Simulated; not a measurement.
# HfO2 (P2_1/c): notebook

One crystal, HfO2, is run at these levels: PBE; tasks: single point.

Everything below comes from runs of the program. Logs are shortened: lines on timing, memory, paths and dates and some standing lists are left out, and cuts for length are marked.

### 1 Starting point

It takes space group P2_1/c (No. 14, monoclinic). Conventional cell: a = 5.118 Å, b = 5.186 Å, c = 5.284 Å, α = 90.00°, β = 99.35°, γ = 90.00°. Around Hf (site symmetry 1) lie 7 O at 2.03 to 2.25 Å. O (site symmetry 1) has 3 Hf at 2.03 to 2.12 Å as nearest neighbours. Around O (site symmetry 1) lie 4 Hf at 2.14 to 2.25 Å.

### 2 Single point, PBE

input.yaml

```yaml
crystal:
  lattice:
    - [5.118, 0.0, 0.0]
    - [0.0, 5.1857, 0.0]
    - [-0.8586630598, 0.0, 5.2138671406]
  atoms:
    - { symbol: Hf, position: [0.2755, 0.4603, 0.708] }
    - { symbol: Hf, position: [0.7245, 0.9603, 0.792] }
    - { symbol: Hf, position: [0.7245, 0.5397, 0.292] }
    - { symbol: Hf, position: [0.2755, 0.0397, 0.208] }
    - { symbol: O, position: [0.0742, 0.1684, 0.8467] }
    - { symbol: O, position: [0.9258, 0.6684, 0.6533] }
    - { symbol: O, position: [0.9258, 0.8316, 0.1533] }
    - { symbol: O, position: [0.0742, 0.3316, 0.3467] }
    - { symbol: O, position: [0.4487, 0.7419, 0.9801] }
    - { symbol: O, position: [0.5513, 0.2419, 0.5199] }
    - { symbol: O, position: [0.5513, 0.2581, 0.0199] }
    - { symbol: O, position: [0.4487, 0.7581, 0.4801] }
hamiltonian:
  xc: pbe
  pseudopotentials: { kind: nc, accuracy: standard }
kpoints:
  mp_grid: { grid: [5, 5, 5] }
scf:
  occupations: { method: fermi_dirac, width: 0.05 }
output:
  forces: true
  stress: true
  eigenvalues: true
  write_density: true
  write_potential: true
  elf: true
  volumetric_format: npy
```

Potentials or basis: PseudoDojo standard (PBE files).

Run with:

```sh
> dft run input.yaml --threads 4 --pin off --max-ram 11264MiB --backend cpu --events-out ev --progress --plain --runs-dir out
```

The program printed:

```text
Warning: RAYON_NUM_THREADS=4 ignored (pool sized by the plan → 4); use --threads N
Engine: dft, aarch64-unknown-linux-gnu
Pseudopotentials: kind: nc
Pseudopotential: Hf, nc, valence charge 12, recommended cutoff 789.130201 eV (normal), Hf.nc.paw (PseudoDojo's, or run here from an input of PseudoDojo's; its table is named by hamiltonian.pseudopotentials.accuracy)
Pseudopotential: O, nc, valence charge 6, recommended cutoff 1142.878222 eV (normal), O.nc.paw (PseudoDojo's, or run here from an input of PseudoDojo's; its table is named by hamiltonian.pseudopotentials.accuracy)
Functional definition: PBE
  parameter kappa = 0.804
  parameter beta = 0.06672455060314922
  exchange = pbe_x(kappa = kappa, mu = beta*pi^2/3)
  correlation = pbe_c(beta = beta)
Crystal: 12 atoms, lattice volume = 138.378 Å³
Basis set: ecut = 1142.878222 eV, 12117 PW (Γ), exchange–correlation on 120×120×120 points (8 copies of the dense FFT grid, shifted against one another)
Bands: 60, of which v1, the nominal top of the filled ones, is band 48 counted from 1 (47 counted from 0)
Symmetry: 4 space group operations
Space group: P21/c (ITA 14), of the structure as read, at distance tolerance 5.2e-5 Å
k-points: 39 of 125
Non-local potential: Hf, projectors of the file, l = 0: 2, l = 1: 2, l = 2: 2, l = 3: 2
Non-local potential: O, projectors of the file, l = 0: 2, l = 1: 2, l = 2: 1
Initial density: superposition of atomic densities (chi_scale 0.1, normalization cell, long waves kept (reshape's long-wave potential 0.02 eV rms))
Initial wavefunctions: pseudopotential atomic-orbital guess
Functional: x = pbe(κ = 0.804, μ = 0.2195149727645171), c = pbe(β = 0.06672455060314922)
SCF iter   1: F=—  HF=-9766.314534 eV  |F-HF|=—  |Δ(HF+E_count)|=         —  Δρ=6.38e-2  dr2=5.18e0  ethr=3.10e-3  ⟨swp⟩=8.1  Hψ=10830  notcnv=0
preconditioner: auto → Resta (q_TF=auto, 2.567 Å⁻¹)  ε∞=5.2  [insulator: Δε(μ)=4.430 eV  Ē_g=12.349 eV  σ=0.050 eV  W_gap=1.00  n_scr=34 (ndim 8)  ℏωp=25.3 eV  f_vac=0.000  D(μ)=0.00/eV (n_scr^D=0)  ε∞_Penn≈5.2]
SCF iter   2: F=—  HF=-9765.246195 eV  |F-HF|=—  |Δ(HF+E_count)|=    1.07e0  Δρ=3.54e-2  dr2=1.31e0  ethr=3.10e-3  ⟨swp⟩=2.0  Hψ=3925  notcnv=0  defer=234
SCF iter   3: F=—  HF=-9765.082250 eV  |F-HF|=—  |Δ(HF+E_count)|=   1.64e-1  Δρ=1.37e-2  dr2=3.22e-1  ethr=1.36e-3  ⟨swp⟩=3.7  Hψ=4144  notcnv=0  defer=234
SCF iter   4: F=—  HF=-9765.050358 eV  |F-HF|=—  |Δ(HF+E_count)|=   3.19e-2  Δρ=3.27e-3  dr2=1.33e-2  ethr=3.36e-4  ⟨swp⟩=2.9  Hψ=4327  notcnv=0  defer=233
SCF iter   5: F=—  HF=-9765.060647 eV  |F-HF|=—  |Δ(HF+E_count)|=   1.03e-2  Δρ=1.78e-3  dr2=3.22e-3  ethr=1.39e-5  ⟨swp⟩=3.4  Hψ=5298  notcnv=0  defer=233
SCF iter   6: F=—  HF=-9765.060517 eV  |F-HF|=—  |Δ(HF+E_count)|=   1.30e-4  Δρ=5.25e-4  dr2=2.37e-4  ethr=3.36e-6  ⟨swp⟩=2.2  Hψ=3531  notcnv=0  defer=233
SCF iter   7: F=—  HF=-9765.060808 eV  |F-HF|=—  |Δ(HF+E_count)|=   2.91e-4  Δρ=1.66e-4  dr2=2.29e-5  ethr=2.47e-7  ⟨swp⟩=3.5  Hψ=4550  notcnv=0  defer=233
SCF iter   8: F=—  HF=-9765.060557 eV  |F-HF|=—  |Δ(HF+E_count)|=   2.51e-4  Δρ=2.82e-5  dr2=9.03e-7  ethr=2.38e-8  ⟨swp⟩=2.6  Hψ=4314  notcnv=0  defer=233
SCF iter   9: F=-9765.060558 eV  HF=-9765.060558 eV  |F-HF|=1.18e-8  |Δ(HF+E_count)|=   8.44e-7  Δρ=5.66e-6  dr2=3.50e-8  ethr=1.04e-10  ⟨swp⟩=23.9  Hψ=25080  notcnv=0
SCF 1 converged in 9 iterations: F = -9765.060558 eV  dr2 = 3.50e-8
SCF converged after 9 iterations
Free energy (F): -9765.060558 eV
Harris-Foulkes:  -9765.060558 eV  (|F-HF|=1.18e-8)
Internal energy: -9765.060558 eV  (E = F + TS)
E sigma→0 (E₀):  -9765.060558 eV
Fermi energy:    12.803074 eV
--- Per-component energies (eV) ---
  E_band       = -540.326488
  E_kinetic    = 3999.556323
  E_local      = -5657.015887  (includes V_loc(G=0)·N_el)
  E_nonlocal   = -267.464605
  E_hartree    = 1705.239694
  E_xc         = -2473.500528
  E_vxc        = -2025.881672  (∫ρ·V_xc dr)
  E_ewald      = -7071.875556
  E_smearing   = -0.000000  (= −TS)
  E_closure    = -0.000000  (closes the sum)
  Σ components = -9765.060558   (vs F -9765.060558, Δ=0.00e0)
--- Forces (eV/Å), atoms counted from 1 ---
  atom   1  Hf     0.10894434    -0.02192597     0.05287889
  atom   2  Hf    -0.10894434    -0.02192597    -0.05287889
  atom   3  Hf    -0.10894434     0.02192597    -0.05287889
  atom   4  Hf     0.10894434     0.02192597     0.05287889
  atom   5  O     -0.39520415    -0.17278548    -0.13166005
  atom   6  O      0.39520415    -0.17278548     0.13166005
  atom   7  O      0.39520415     0.17278548     0.13166005
  atom   8  O     -0.39520415     0.17278548    -0.13166005
  atom   9  O     -0.11965689     0.02546760    -0.08958321
  atom  10  O      0.11965689     0.02546760     0.08958321
  atom  11  O      0.11965689    -0.02546760     0.08958321
  atom  12  O     -0.11965689    -0.02546760    -0.08958321
  max |Σ_I F_I| component: 6.94e-17 eV/Å
--- Stress (GPa, compression-positive) ---
        3.433389       0.000000       0.366839
        0.000000       2.783177       0.000000
        0.366839       0.000000       4.214027
  P = ⅓ Tr σ = 3.4769 GPa (34.769 kbar)
--- Band table (eV; the first three rows and the last of 39) ---
  k-point 0: bands = ["-49.7124", "-49.6932", "-49.6897", "-49.6891", "-18.7573", "-18.7272", "-18.7035", "-18.5090", "-18.4478", "-18.4093", "-18.3869", "-18.3505", "-18.3196", "-18.3124", "-18.2625", "-18.2099", "-7.3030", "-5.9561", "-5.8007", "-5.7750", "-5.2757", "-5.2066", "-5.1514", "-5.0354", "5.2450", "5.3535", "5.8540", "6.0622", "6.1757", "6.5265", "7.3306", "7.5903", "7.7495", "7.9301", "7.9948", "8.1228", "8.7046", "8.8035", "8.8731", "8.8820", "9.1064", "9.5498", "9.6221", "9.7096", "10.1615", "10.1698", "10.5208", "10.6946", "15.2937", "15.8566", "16.0277", "16.2487", "16.4232", "16.6520", "16.9640", "17.0940", "17.3307", "17.4258", "18.0290", "18.0566"]
  k-point 1: bands = ["-49.7105", "-49.6946", "-49.6897", "-49.6896", "-18.7313", "-18.6879", "-18.6852", "-18.5371", "-18.4700", "-18.3999", "-18.3827", "-18.3699", "-18.3214", "-18.3054", "-18.2688", "-18.2475", "-7.1465", "-5.9057", "-5.8545", "-5.7629", "-5.3612", "-5.2320", "-5.2128", "-5.0641", "5.3648", "5.5556", "6.1158", "6.1278", "6.3480", "6.6187", "7.1554", "7.4722", "7.5361", "7.8465", "8.0710", "8.2094", "8.4482", "8.6681", "8.8713", "9.0490", "9.1489", "9.3283", "9.4503", "9.8656", "9.8917", "10.1213", "10.3985", "10.5514", "15.3549", "15.7775", "15.8469", "16.3402", "16.6446", "16.6773", "17.2304", "17.2793", "17.4016", "17.5800", "17.7903", "18.0922"]
  k-point 2: bands = ["-49.7054", "-49.6992", "-49.6899", "-49.6899", "-18.6606", "-18.6409", "-18.6083", "-18.5683", "-18.5484", "-18.4455", "-18.3644", "-18.3611", "-18.3361", "-18.3138", "-18.2946", "-18.2831", "-6.7311", "-6.2121", "-5.7888", "-5.7304", "-5.3681", "-5.3290", "-5.2751", "-5.1616", "5.7258", "6.1054", "6.1289", "6.4293", "6.7258", "6.8430", "7.0097", "7.0674", "7.2140", "7.8503", "8.0015", "8.0766", "8.2345", "8.5482", "8.5641", "9.0195", "9.0555", "9.2582", "9.4255", "9.7516", "9.9690", "10.0099", "10.1175", "10.3025", "15.4705", "15.6032", "15.9105", "16.0903", "16.8188", "16.9204", "17.4232", "17.4703", "17.5488", "17.6155", "18.2532", "18.2586"]
  k-point 38: bands = ["-49.7023", "-49.6992", "-49.6921", "-49.6908", "-18.7207", "-18.6956", "-18.6502", "-18.6097", "-18.4834", "-18.4211", "-18.3703", "-18.3411", "-18.3137", "-18.3016", "-18.2681", "-18.2501", "-6.5411", "-6.2572", "-5.8779", "-5.8380", "-5.4342", "-5.3499", "-5.1558", "-5.1351", "5.9313", "6.1630", "6.3107", "6.5067", "6.6230", "6.6966", "6.8603", "6.9941", "7.4840", "7.8314", "8.0016", "8.2328", "8.3569", "8.4444", "8.8479", "9.0549", "9.1287", "9.3833", "9.4659", "9.5155", "9.7405", "9.7972", "9.9034", "10.0730", "15.4164", "15.5514", "15.9643", "16.1985", "16.5859", "16.6460", "16.9477", "17.1008", "17.2737", "17.5796", "18.1293", "18.3762"]
```

Run time: 37 s. Hardware: 4 threads of Arm Neoverse V1, shared host; peak memory 1.6 GiB.

Results:

```yaml
Free_energy: -9765.0606 eV
Pressure: 3.5 GPa
Largest_force: 0.451 eV/Å
Band_gap_on_the_k_mesh: 4.21 eV, indirect (least direct gap 4.28 eV)
```

Forces in eV/Å, atoms in the order of the input:
```
Hf   0.109 -0.022  0.053
Hf  -0.109 -0.022 -0.053
Hf  -0.109  0.022 -0.053
Hf   0.109  0.022  0.053
O   -0.395 -0.173 -0.132
O    0.395 -0.173  0.132
O    0.395  0.173  0.132
O   -0.395  0.173 -0.132
O   -0.120  0.025 -0.090
O    0.120  0.025  0.090
O    0.120 -0.025  0.090
O   -0.120 -0.025 -0.090
```

Stress tensor (GPa, compression positive):
```
3.43 0.00 0.37
0.00 2.78 0.00
0.37 0.00 4.21
```

Caveat: odd divisions of the mesh miss points on the zone boundary, where band edges often lie, so the gap on the mesh can be too wide; spin-orbit coupling is left out, which moves the levels of the heavy elements.

### 3 Single point, PBE

input.yaml, as its differences from that of step 2:

```diff
@@ -20,3 +20,3 @@
   xc: pbe
-  pseudopotentials: { kind: nc, accuracy: standard }
+  pseudopotentials: { kind: nc, accuracy: stringent }
 kpoints:
```

Potentials or basis: PseudoDojo stringent (PBE files).

Run with:

```sh
> dft run input.yaml --threads 4 --pin off --max-ram 11264MiB --backend cpu --events-out ev --progress --plain --runs-dir out
```

The program printed:

```text
[... 73 lines left out ...]
  k-point 1: bands = ["-46.7324", "-46.7164", "-46.7116", "-46.7114", "-15.7661", "-15.7260", "-15.7190", "-15.5746", "-15.5058", "-15.4314", "-15.4199", "-15.4038", "-15.3538", "-15.3414", "-15.3002", "-15.2790", "-4.2293", "-3.0029", "-2.9420", "-2.8750", "-2.4951", "-2.3863", "-2.3422", "-2.1881", "3.4590", "3.4667", "3.4768", "3.4771", "3.4813", "3.4840", "3.4860", "3.4896", "3.4925", "3.4978", "3.4983", "3.5000", "3.5078", "3.5106", "3.5167", "3.5187", "3.5237", "3.5290", "3.5292", "3.5405", "3.5414", "3.5464", "3.5540", "3.5568", "3.5752", "3.5756", "3.5885", "3.6334", "8.3161", "8.5011", "9.0795", "9.0808", "9.3026", "9.5659", "10.1133", "10.4469", "10.4921", "10.8060", "11.0405", "11.1662", "11.4185", "11.6315", "11.8368", "12.0174", "12.1151", "12.2949", "12.4170", "12.8059", "12.8679", "13.1006", "13.3663", "13.5011", "18.2876", "18.7119", "18.7807", "19.2729", "19.5804", "19.6139", "20.1692", "20.2137", "20.3378", "20.5192", "20.7372", "21.0396", "21.5132", "21.7288", "21.9890", "22.6333"]
  k-point 2: bands = ["-46.7273", "-46.7211", "-46.7117", "-46.7117", "-15.6947", "-15.6757", "-15.6447", "-15.6031", "-15.5853", "-15.4832", "-15.3993", "-15.3939", "-15.3699", "-15.3453", "-15.3285", "-15.3154", "-3.8166", "-3.3008", "-2.8996", "-2.8468", "-2.5029", "-2.4565", "-2.4014", "-2.2834", "3.4593", "3.4617", "3.4796", "3.4797", "3.4800", "3.4816", "3.4858", "3.4867", "3.4929", "3.4978", "3.4992", "3.5046", "3.5046", "3.5078", "3.5119", "3.5122", "3.5264", "3.5305", "3.5322", "3.5351", "3.5462", "3.5514", "3.5630", "3.5656", "3.5719", "3.5737", "3.5855", "3.6082", "8.6773", "9.0648", "9.0731", "9.3744", "9.6778", "9.8002", "9.9670", "10.0408", "10.1664", "10.8208", "10.9757", "11.0476", "11.2031", "11.5267", "11.5288", "11.9924", "12.0134", "12.2277", "12.3851", "12.7136", "12.9294", "12.9730", "13.0777", "13.2615", "18.4033", "18.5368", "18.8436", "19.0230", "19.7551", "19.8560", "20.3624", "20.4087", "20.4896", "20.5588", "21.1947", "21.1994", "21.4594", "21.7946", "22.3522", "22.6291"]
  k-point 38: bands = ["-46.7242", "-46.7211", "-46.7139", "-46.7126", "-15.7571", "-15.7311", "-15.6850", "-15.6455", "-15.5189", "-15.4580", "-15.4033", "-15.3739", "-15.3474", "-15.3369", "-15.3004", "-15.2821", "-3.6276", "-3.3471", "-2.9840", "-2.9446", "-2.5529", "-2.4801", "-2.2882", "-2.2747", "3.4617", "3.4665", "3.4733", "3.4752", "3.4868", "3.4874", "3.4926", "3.4928", "3.4957", "3.4987", "3.5012", "3.5034", "3.5072", "3.5113", "3.5121", "3.5138", "3.5192", "3.5241", "3.5305", "3.5333", "3.5406", "3.5418", "3.5505", "3.5557", "3.5686", "3.5707", "3.5946", "3.6130", "8.8871", "9.1136", "9.2684", "9.4533", "9.5763", "9.6599", "9.8210", "9.9490", "10.4525", "10.8047", "10.9692", "11.2030", "11.3237", "11.4171", "11.8117", "12.0244", "12.0830", "12.3579", "12.4422", "12.4740", "12.7002", "12.7559", "12.8652", "13.0258", "18.3527", "18.4877", "18.9007", "19.1347", "19.5206", "19.5806", "19.8856", "20.0396", "20.2140", "20.5214", "21.0728", "21.3212", "21.6909", "21.8248", "22.3792", "22.8864"]
```

v_z.tsv:

```text
# z_ang	v_es[eV]	v_tot[eV]
# format = dft-planar-average/11
# xc	pbe
# density_cutoff_ev	7183.805968
# datasets	Hf=:simpson_from_first_knot	O=:simpson_from_first_knot
# lattice	5.118000000	0.000000000	0.000000000
# lattice	0.000000000	5.185700000	0.000000000
# lattice	-0.858663060	0.000000000	5.213867141
# sites	12
# site	72	0.802075554	2.386977710	3.691417936
# site	72	3.027929857	4.979827710	4.129382775
# site	72	3.457261387	2.798722290	1.522449205
# site	72	1.231407084	0.205872290	1.084484365
# site	8	-0.347274413	0.873271880	4.414581308
# site	8	4.177279823	3.466121880	3.406219403
# site	8	4.606611353	4.312428120	0.799285833
# site	8	0.082057117	1.719578120	1.807647738
# site	8	1.454870935	3.847270830	5.110111185
# site	8	2.375134475	1.254420830	2.710689526
# site	8	2.804466005	1.338429170	0.103755956
# site	8	1.884202465	3.931279170	2.503177614
0.000000	1.116607e1	1.654006e-1
0.070455	1.118905e1	1.905943e-1
0.140909	1.124834e1	2.493232e-1
0.211364	1.129521e1	2.900354e-1
0.281819	1.125218e1	2.298858e-1
0.352273	1.104626e1	-2.558715e-2
[... 67 lines left out ...]
5.143191	1.124834e1	2.493232e-1
5.213645	1.118905e1	1.905943e-1
```

Wall time 1.7 min (4 threads of Arm Neoverse V1, shared host); peak memory 3.5 GiB.

What came out:

| Item | Value |
| --- | --- |
| Free energy | -34558.1459 eV |
| Pressure | 5.1 GPa |
| Largest force | 0.473 eV/Å |
| Band gap on the k mesh | 4.21 eV, indirect (least direct gap 4.27 eV) |

Forces in eV/Å, atoms in the order of the input:
```
Hf   0.187  0.002  0.087
Hf  -0.187  0.002 -0.087
Hf  -0.187 -0.002 -0.087
Hf   0.187 -0.002  0.087
O   -0.409 -0.184 -0.150
O    0.409 -0.184  0.150
O    0.409  0.184  0.150
O   -0.409  0.184 -0.150
O   -0.137  0.030 -0.077
O    0.137  0.030  0.077
O    0.137 -0.030  0.077
O   -0.137 -0.030 -0.077
```

Levels at points of the mesh, in eV from the valence-band top:
| k point | band 74 | band 75 | band 76 | band 77 | band 78 | band 79 |
| --- | --- | --- | --- | --- | --- | --- |
| (0.00, 0.00, 0.00) | -0.49 | -0.15 | 0.00 | 4.59 | 5.15 | 5.33 |

Caveat: odd divisions of the mesh miss points on the zone boundary, where band edges often lie, so the gap on the mesh can be too wide; spin-orbit coupling is left out, which moves the levels of the heavy elements.

### 4 Comparison with measurements

Step 2. The gap isn't set beside the deposited one, since this odd mesh misses points on the zone boundary.

Step 3. The gap isn't set beside the deposited one, since this odd mesh misses points on the zone boundary.
